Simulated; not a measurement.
A plane-wave DFT run (scalar-relativistic PAW potentials unless the input names others): input and command.

```yaml
crystal:
  lattice:
    - [3.8109987816, 0.0, 0.0]
    - [-1.9054993908, 3.3004217586, 0.0]
    - [0.0, 0.0, 6.137]
  atoms:
    - { symbol: Sn, position: [0.0, 0.0, 0.0] }
    - { symbol: Se, position: [0.3845501268, 0.7041599617, 0.25] }
    - { symbol: Se, position: [0.6154498732, 0.2958400383, 0.75] }
basis:
  ecutwfc: "30 meV"
kpoints:
  mp_grid: { grid: [12, 12, 6] }
hamiltonian:
  xc: pbe
  dispersion: d3bj
scf:
  occupations: { method: gaussian, width: 0.05 }
  max_iter: 50
output:
  forces: true
  eigenvalues: true
  stress: true
```

```bash
dft run input.yaml --threads 2 --pin off --max-ram 5120MiB --backend cpu --events-out ev --progress --plain --runs-dir out
```

Question: Will this input run?

Answer: The program refuses it, because of a cutoff in the wrong unit (basis.ecutwfc: 420 → "30 meV"). With the sound run's settings it is accepted.

Abridged log:
```
Error: inconsistent input (basis.ecutwfc, kpoints): the smallest per-k basis holds n_pw = 0 plane waves (k-point 1, counted from 0 among those solved) but the deck needs at least 24 band(s) per channel, and no run solves more bands than the smallest per-k basis has plane waves; raise basis.ecutwfc until the smallest per-k basis, which caps the automatic band count, holds at least 24 plane waves
```